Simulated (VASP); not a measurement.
**Na2Se: single point with PBE**

Na2Se:

```
Na Se
1.0
     0.00000    3.37978    3.37978
     3.37978    0.00000    3.37978
     3.37978    3.37978    0.00000
Na Se
2 1
Direct
  0.25000 0.25000 0.25000
  0.75000 0.75000 0.75000
  0.00000 0.00000 0.00000
```

The cell comes from a database or a generator and needn't be the stable form of this composition.

- Program: VASP 6.6.1
- Task: single point
- Functional: PBE
- Potentials or basis: VASP PAW PBE potentials, release 64 (Na_pv, Se)
- Cutoff: 520 eV
- k mesh: 4 × 4 × 4
- Occupations: gaussian, width 0.1 eV
- Spin: no spin polarisation
- Dipole correction: no
- Further INCAR settings: ALGO = Fast; EDIFF = 1e-07; NBANDS = 17

* Pressure: 1.1 GPa
* Band gap on the k mesh: 2.12 eV, direct

Levels at points of the mesh, in eV from the valence-band top:
```tsv
k point	band 8	band 9	band 10	band 11	band 12	band 13
(0.00, 0.00, 0.00)	0.00	0.00	0.00	2.12	7.10	7.10
(0.50, 0.00, 0.00)	-1.77	-0.16	-0.16	4.22	6.39	6.60
(0.50, 0.50, 0.00)	-1.60	-0.53	-0.53	3.50	5.37	8.38
```

Run time: 9.6 s on 1 thread of Intel(R) Xeon(R) Platinum 8488C (Sapphire Rapids), on a shared host, peak memory 0.19 GiB.

Expect the measured gap to be larger: semilocal functionals such as PBE lack the derivative discontinuity.
